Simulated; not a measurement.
The cell is the one relaxed in the Materials Project (mp-611836), not relaxed further here; entries there can be hypothetical.

An input for O: DFT, r2SCAN, all-electron LAPW, scalar-relativistic.

```yaml
crystal:
  lattice:
    - [2.8514028533, -1.66241594, 0.0]
    - [2.8514028533, 1.66241594, 0.0]
    - [-2.3944914034, 0.0, 3.6470501824]
  atoms:
    - { symbol: O, position: [0.02545383, 0.02545383, 0.15557402], spin: 1.0 }
    - { symbol: O, position: [0.97454617, 0.97454617, 0.84442598], spin: 1.0 }
magnetization:
  spin_polarized: true
kpoints:
  mp_grid: { grid: [9, 9, 7] }
  band_path:
    path:
      - [0.0, 0.0, 0.0]
      - [-0.3716078739, 0.3716078739, 0.0]
      - [-0.6283921261, -0.3716078739, 0.0]
      - [-0.5, -0.5, 0.0]
      - [0.0, 0.0, 0.0]
      - [-0.5, -0.5, 0.5]
      - [-0.7156331225, -0.2843668775, 0.5]
      - [-0.2843668775, 0.2843668775, 0.5]
      - [0.0, 0.0, 0.5]
    npoints: 8
scf:
  occupations: { method: fermi_dirac, width: 0.03 }
hamiltonian:
  xc: r2scan
  pseudopotentials: { kind: all_electron, lapw: { basis_error: 0.00025 } }
output:
  forces: true
  stress: true
  eigenvalues: true
  populations: true
  dos: { projected: true, de: 0.2, e_range: [-14, 8] }
```

Set-up and iterations as logged by the program (the results part is left out, to be predicted):

```
O: projections on atomic orbitals take those of the free atom 1s2 2s2 2p4, of charge +0.00 (hamiltonian.pseudopotentials.projection_atoms)
LAPW: plane waves up to 16.312 Å⁻¹, error target 2.5e-4 eV per atom; small_component_spin mean_spin; O in spheres of 0.611 Å, 8 of its electrons in bands, Dirac shells []
Engine: dft
Pseudopotentials: kind: all_electron
Pseudopotential: O, LAPW, valence charge 8, Koelling and Harmon's equation, gaussian nucleus
Functional definition: r2SCAN
  parameter k0 = 0.174
  parameter k1 = 0.065
  parameter a1 = 4.9479
  exchange = r2scan_x(k0 = k0, k1 = k1, a1 = a1)
  correlation = r2scan_c
Crystal: 2 atoms, lattice volume = 34.576 Å³
Basis set: ecut = 1013.7768099432392 eV, 2543 PW (Γ), FFT grids on a1, a2, a1+a3, exchange–correlation at level 3
Bands: 13, of which v1, the nominal top of the filled ones, is band 8 counted from 1 (7 counted from 0)
Symmetry: 4 space group operations
Space group: C2/m (ITA 12), of the structure as read, at distance tolerance 3.3e-5 Å
Magnetic group: BNS 12.58 (UNI 65), of the structure as read, at distance tolerance 3.3e-5 Å
k-points: 160 of 567
Non-local potential: O, projectors of the file, none
Initial density: superposition of atomic densities (chi_scale 0.1, normalization cell)
Starting moments: Σ|m| = 2 μB on 2 of 2 sites
Initial wavefunctions: plane waves of lowest kinetic energy (no species holds an atomic orbital)
Functional: x = r2scan, c = r2scan; τ floored in thin density (d = 2e-4 eV/Å³)
iter 1 solved again at ethr=2.48e-3 eV; its pass at ethr=1.00e-1 eV (dr2=3.97e-1 eV) is discarded
SCF iter   1: F=—  HF=-4093.389268 eV  |F-HF|=—  |Δ(HF+E_count)|=         —  Δρ=5.05e-2 (↑5.05e-2 ↓2.74e-2)  dr2=3.95e-1  dr2_τ=3.08e-2  dr2_m=3.46e-1  β_m=1.00  ethr=2.48e-3  ⟨swp⟩=2.1  Hψ=25983  notcnv=0
SCF iter   2: F=—  HF=-4093.942715 eV  |F-HF|=—  |Δ(HF+E_count)|=   5.53e-1  Δρ=1.77e-2 (↑1.77e-2 ↓1.28e-2)  dr2=1.28e-1  dr2_τ=1.59e-2  dr2_m=1.31e-2  β_m=1.00  ethr=2.47e-3  ⟨swp⟩=3.0  Hψ=13684  notcnv=0  κ⁻¹=1.0e0(r=1)
spin-set hold released at iteration 2 (site moments show no strong build): the magnetisation degrees of freedom join the quasi-Newton model from the next iteration; the mixer history was kept
iter 3 solved again at ethr=1.62e-5 eV; its pass at ethr=8.00e-4 eV (dr2=2.58e-3 eV) is discarded
SCF iter   3: F=—  HF=-4093.935252 eV  |F-HF|=—  |Δ(HF+E_count)|=   7.46e-3  Δρ=3.25e-3 (↑3.25e-3 ↓2.87e-3)  dr2=2.59e-3  dr2_τ=3.24e-3  dr2_m=5.08e-4  β_m=1.20  ethr=1.62e-5  ⟨swp⟩=2.0  Hψ=21613  notcnv=0  defer=1  κ⁻¹=1.8e-1(r=2)
SCF iter   4: F=—  HF=-4093.939378 eV  |F-HF|=—  |Δ(HF+E_count)|=         —  Δρ=1.91e-3 (↑1.91e-3 ↓1.89e-3)  dr2=1.24e-3  dr2_τ=1.25e-3  dr2_m=4.03e-6  β_m=1.20  ethr=1.62e-5  ⟨swp⟩=2.3  Hψ=10357  notcnv=0  defer=1  κ⁻¹=1.8e-1(r=2)
the basis was enlarged: its passes take 2.2 MiB over the memory plan, 2 of 2 planned eigensolver slots
SCF iter   5: F=—  HF=-4093.940576 eV  |F-HF|=—  |Δ(HF+E_count)|=   1.20e-3  Δρ=1.32e-3 (↑1.31e-3 ↓1.32e-3)  dr2=5.97e-4  dr2_τ=5.21e-4  dr2_m=2.73e-7  β_m=1.20  ethr=7.75e-6  ⟨swp⟩=2.0  Hψ=9772  notcnv=0  κ⁻¹=7.0e-4(r=3)
SCF iter   6: F=—  HF=-4093.941861 eV  |F-HF|=—  |Δ(HF+E_count)|=   1.29e-3  Δρ=1.53e-4 (↑1.37e-4 ↓1.53e-4)  dr2=9.26e-6  dr2_τ=3.33e-6  dr2_m=4.66e-7  β_m=1.20  ethr=3.73e-6  ⟨swp⟩=3.0  Hψ=11210  notcnv=0  κ⁻¹=1.8e-5(r=4)
SCF iter   7: F=—  HF=-4093.941881 eV  |F-HF|=—  |Δ(HF+E_count)|=   1.97e-5  Δρ=6.83e-5 (↑6.83e-5 ↓6.58e-5)  dr2=2.13e-6  dr2_τ=5.33e-7  dr2_m=1.61e-8  β_m=1.20  ethr=5.79e-8  ⟨swp⟩=3.0  Hψ=10093  notcnv=0  κ⁻¹=3.2e-6(r=5)
SCF iter   8: F=—  HF=-4093.941883 eV  |F-HF|=—  |Δ(HF+E_count)|=   2.50e-6  Δρ=3.37e-5 (↑3.18e-5 ↓3.37e-5)  dr2=5.30e-7  dr2_τ=1.03e-7  dr2_m=1.23e-9  β_m=1.20  ethr=1.33e-8  ⟨swp⟩=2.1  Hψ=8672  notcnv=0  κ⁻¹=1.1e-6(r=6)
SCF iter   9: F=-4093.941884 eV  HF=-4093.941884 eV  |F-HF|=3.66e-8  |Δ(HF+E_count)|=   7.37e-7  Δρ=7.06e-6 (↑7.06e-6 ↓6.64e-6)  dr2=3.62e-8  dr2_τ=7.74e-9  dr2_m=5.26e-10  ethr=3.31e-9  ⟨swp⟩=2.5  Hψ=9263  notcnv=0
```

(1) What pressure will this run report?

(2) What moment will the cell end with?

(3) How large will the largest force be?

(4) Is there a band gap?

Results:

(1) -1.96 GPa (positive in compression).

(2) 2.00 μB.

(3) 1.226 eV/Å.

(4) 2.35 eV, indirect from Y2 (-0.5, -0.5, 0) to the line D (-0.716, -0.284, 0.5)–D2 (-0.284, 0.284, 0.5).

The run behind this (2 atoms in its input) took 5 min on one thread (processor not recorded). The program was a development build.
